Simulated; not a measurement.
Runs of the program on PtSeS. The structure is trigonal, space group P3m1 (No. 156). Conventional cell: a = 3.682 Å, b = 3.682 Å, c = 5.426 Å, α = 90.00°, β = 90.00°, γ = 120.00°. Pt (site symmetry 3m) has 3 S at 2.44 Å and 3 Se at 2.51 Å as nearest neighbours. Se (site symmetry 3m) is surrounded by 3 Pt at 2.51 Å. Around S (site symmetry 3m) lie 3 Pt at 2.44 Å. The cell comes from a database or a generator and needn't be the stable form of this composition.

```tsv
task	potentials or basis	k mesh	cutoff (eV)	smearing	basis error allowed	gap on the mesh (eV)	pressure (GPa)	largest force (eV/Å)
dielectric tensor	all-electron PAW datasets made for the crystal	8 × 8 × 5	400	fixed	-	0.54	-	-
single point	all-electron LAPW, scalar-relativistic	8 × 8 × 5	312	fermi-dirac 0.05 eV	0.001 eV/atom	0.54	-0.6	0.19
phonons	all-electron LAPW, scalar-relativistic	8 × 8 × 5	311	fermi-dirac 0.05 eV	0.002 eV/atom	0.54	-	0.19
single point	all-electron LAPW, scalar-relativistic	5 × 5 × 3	288	fermi-dirac 0.03 eV	0.002 eV/atom	(a)	-0.6	0.18
```

Alike in all rows: level PBE; no spin polarisation; cell as given.

Problem. Fill in the values left out.

Solution. (a) 0.79.

Caveats: spin-orbit coupling is left out, which moves the levels of the heavy elements; an odd mesh through Γ misses points on the zone boundary, where band edges often lie; this functional lacks dispersion, which binds the layers, so the pressure and a relaxed spacing across them are unreliable; the gap is small at this level, which inflates the dielectric constant (some runs).

A k mesh can miss the band edges, and the runs leave out spin-orbit coupling on Pt, Se.

The runs don't all hold the same shells in valence.

Run times: 4 timed runs behind this took 11 s to 6.2 min of wall time each, on 2 threads of Arm Neoverse V2. Of these: PBE single point (2 runs, 3 atoms), 11 to 34 s each; PBE phonon run, 6.2 min. Launch command: `dft run input.yaml --threads 2 --pin off --max-ram 6144MiB --backend cpu --events-out ev --progress --plain --runs-dir out`. The times give a sense of scale, and aren't a controlled comparison. The hosts were shared, so the times are rough. The program was a development build.
